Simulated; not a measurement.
# Density of states of HgO2

```cif
data_structure
_symmetry_space_group_name_H-M 'P 1'
_symmetry_Int_Tables_number 1
_cell_length_a 3.5279
_cell_length_b 3.5279
_cell_length_c 3.5192
_cell_angle_alpha 101.566
_cell_angle_beta 101.566
_cell_angle_gamma 101.376
_cell_volume 40.73
loop_
_atom_site_label
_atom_site_type_symbol
_atom_site_fract_x
_atom_site_fract_y
_atom_site_fract_z
_atom_site_occupancy
Hg1 Hg 0.00000 0.00000 0.00000 1
O1 O 0.47600 0.47600 0.28000 1
O2 O 0.52400 0.52400 0.72000 1
```

The runs use the primitive cell with vectors (2.235, -2.730, 0.000), (2.235, 2.730, 0.000), (-1.114, 0.000, 3.338) Å, to which the k mesh refers.

The cell comes from COD entry 1541145, which wasn't checked; take it as a given geometry.

No spin–orbit coupling, which matters for the heavy atoms here.

The calculation used DFT, PBE, all-electron LAPW, scalar-relativistic.

Sampling and basis: a Γ-centred 9×9×9 k mesh, Fermi–Dirac smearing of 0.01 eV, basis error target 1 meV/atom, no spin polarisation.

**Question.** Which of the resolved shells contributes most in the top eV of the valence band?

**Answer.** O 2p, with 93 % of all states there; Hg 5d follows with 4 %.

**Question.** Where is the centre of the filled Hg 5d states between -14 eV and the top of the filled states?

**Answer.** -6.45 eV from the valence-band top.

**Question.** Tabulate the density of states.

**Answer.** States per eV and cell, averaged over 0.4 eV, from -9.5 to 6.7 eV, with energies (bin centres) from the valence-band top; empty bins are left out. The partial columns, the largest 4 alone, are projections on Löwdin-orthogonalised atomic shells (those that the program's projection atoms carry: the occupied ones and, for some elements, an empty d or f shell; other empty shells have no column), summed over atoms of an element. Weights on diffuse s and p shells depend on that basis and aren't pure angular character.
```csv
E (eV),total,O 2p,Hg 5d,Hg 6s,O 2s
-9.4,0.39,0.26,0.11,0.01,0.01
-9.0,1.12,0.70,0.33,0.05,0.03
-8.6,2.73,1.43,1.13,0.08,0.07
-8.2,0.98,0.44,0.48,0.03,0.03
-7.8,1.53,0.59,0.81,0.05,0.08
-7.4,4.30,1.04,3.09,0.08,0.07
-7.0,3.79,0.63,3.03,0.05,0.07
-6.6,6.16,0.39,5.63,0.06,0.07
-6.2,5.75,0.46,5.13,0.10,0.05
-5.8,1.70,0.80,0.75,0.10,0.05
-5.4,2.53,1.19,1.04,0.22,0.06
-5.0,1.96,1.07,0.63,0.15,0.08
-4.6,1.89,1.25,0.45,0.10,0.07
-4.2,2.12,1.51,0.42,0.12,0.05
-3.8,2.26,1.53,0.50,0.16,0.05
-3.4,0.81,0.60,0.17,0.03,0.00
-3.0,0.64,0.42,0.04,0.13,0.04
-2.6,1.40,0.96,0.08,0.27,0.07
-2.2,1.73,1.27,0.09,0.28,0.05
-1.8,1.62,1.32,0.07,0.16,0.02
-1.4,0.78,0.69,0.06,0.00,0.00
-1.0,1.29,1.18,0.08,0.01,0.00
-0.6,1.78,1.67,0.07,0.01,0.00
-0.2,0.76,0.72,0.03,0.00,0.00
0.2,0.02,0.01,0.00,0.01,0.00
0.6,0.17,0.06,0.02,0.05,0.02
1.0,0.40,0.16,0.04,0.12,0.04
1.4,0.75,0.33,0.07,0.23,0.06
1.8,1.11,0.47,0.08,0.39,0.08
2.2,1.28,0.61,0.07,0.42,0.09
2.6,0.91,0.38,0.05,0.34,0.04
3.0,0.65,0.32,0.02,0.16,0.03
3.4,0.84,0.45,0.01,0.13,0.03
3.8,1.04,0.58,0.02,0.21,0.04
4.2,0.85,0.46,0.01,0.09,0.03
4.6,1.20,0.55,0.01,0.09,0.03
5.0,1.24,0.59,0.01,0.06,0.03
5.4,1.53,0.73,0.01,0.04,0.03
5.8,1.56,0.58,0.01,0.04,0.02
6.2,0.79,0.08,0.00,0.02,0.00
6.6,0.71,0.03,0.00,0.01,0.00
```

The run behind this (3 atoms in its input) needed 2.2 min on one thread (processor not recorded). The program was a development build.
